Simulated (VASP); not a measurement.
# ZrO₂: optical spectrum of independent particles, by functional and spin-orbit coupling

ZrO₂, P4_2/nmc (no. 137), 6 atoms in the cell.

| Functional | Spin-orbit coupling | ε at zero frequency, electronic | Refractive index at 633 nm | Refractive index at 1064 nm | Direct gap on the mesh (eV) | Time (s) |
|---|---|---|---|---|---|---|
| PBE | no | 5.60 | 2.44 | 2.39 | 4.12 | 14 |
| LDA | no | 5.75 | 2.47 | 2.42 | 4.00 | 11 |
| PBEsol | no | 5.71 | 2.46 | 2.41 | 4.06 | 14 |
| r2SCAN | no | 5.05 | 2.30 | 2.27 | 4.66 | 62 |
| TB-mBJ | no | 4.64 | 2.20 | 2.17 | 5.07 | 88 |
| AM05 | no | 5.67 | 2.46 | 2.41 | 4.06 | 15 |
| PBE | yes | 5.60 | 2.44 | 2.39 | 4.10 | 68 |
| TB-mBJ | yes | 4.64 | 2.20 | 2.17 | 5.06 | 542 |

Limits: The 6×6×4 mesh is coarse for a spectrum: peaks stand apart that a denser mesh merges; the pull between electron and hole is left out; rows 1, 2, 3, 4, 6, 7: the onset follows the functional's gap, which semilocal functionals usually make too small; ε and the spectrum are means over the tensor's diagonal, which can differ by direction here.

## Input of the first row

INCAR:
```
PREC = Accurate ; ENCUT = 460
ISMEAR = 0 ; SIGMA = 0.02
EDIFF = 1E-7 ; LASPH = T
KPAR = 4 ; LWAVE = T
LCHARG = F ; LOPTICS = T
ALGO = Normal ; NBANDS = 56
NEDOS = 2000 ; CSHIFT = 0.1
GGA = PE
```

KPOINTS:
```
k-points
0
Gamma
  6 6 4
```

POSCAR:
```
ZrO2
1.0
    3.5961000000      0.0000000000      0.0000000000
    0.0000000000      3.5961000000      0.0000000000
    0.0000000000      0.0000000000      5.1770000000
Zr O
2 4
Direct
    0.5000000000      0.5000000000      0.5000000000
    0.0000000000      0.0000000000      0.0000000000
    0.5000000000      0.0000000000      0.7970000000
    0.5000000000      0.0000000000      0.2970000000
    0.0000000000      0.5000000000      0.7030000000
    0.0000000000      0.5000000000      0.2030000000
```

Commands:
```
cat potpaw_PBE.64/Zr_sv/POTCAR potpaw_PBE.64/O/POTCAR > POTCAR
mpirun -np 4 vasp_std > vasp.out
```

Changes of row 7 against the first:
```
- NBANDS = 56
+ NBANDS = 112
+ LSORBIT = True
+ MAGMOM = 18*0
+ GGA_COMPAT = False
- mpirun -np 4 vasp_std > vasp.out
+ mpirun -np 4 vasp_ncl > vasp.out
```

VASP 6.6.1 took 14 s on 4 cores (Intel Xeon 6975P-C (Granite Rapids)), a shared host.
